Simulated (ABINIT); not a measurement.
The system is BeSe.

```xyz
2
Lattice="0.0000 2.5350 2.5350 2.5350 0.0000 2.5350 2.5350 2.5350 0.0000" Properties=species:S:1:pos:R:3 pbc="T T T"
Se    3.8025    3.8025    3.8025
Be    0.0000    0.0000    0.0000
```

Base run:

```yaml
Program: ABINIT 10.8.3 (patched build)
Functional: LDA
Potentials_or_basis: JTH PAW PBE v2.0
Cutoff: 626 eV
k_mesh: 9 × 9 × 9
Occupations: fermi-dirac, width 0.05 eV
Spin: no spin polarisation
```

Its results: band gap on the k mesh 2.45 eV, indirect (least direct gap 4.50 eV); pressure 0.7 GPa.

**Question.** After a change of settings the same cell gave: band gap on the k mesh 2.63 eV, indirect (least direct gap 4.70 eV); pressure 5.2 GPa. Which change was it?
A. functional from LDA to BLYP
B. functional from LDA to PW91
C. functional from LDA to revPBE
D. functional from LDA to PBEsol

**Answer.** B.

PW91 binds less tightly than LDA, so the same cell stands under more pressure.

Caveats: the PAW data sets were made with another functional, which shifts forces and pressure a little; an odd mesh through Γ misses points on the zone boundary, where band edges often lie.

Runs at the PBE level aren't shown here.

Cost: 7 timed runs behind this (inputs of 2 atoms) took 11 to 17 s of wall time each (median 13 s), on one thread of Arm Neoverse V1. Among them: LDA single point, 11 s; revPBE single point, 13 s; BLYP single point, 14 s; PW91 single point, 17 s. The times give a sense of scale, and aren't a controlled comparison. The hosts were shared, so the times are rough.
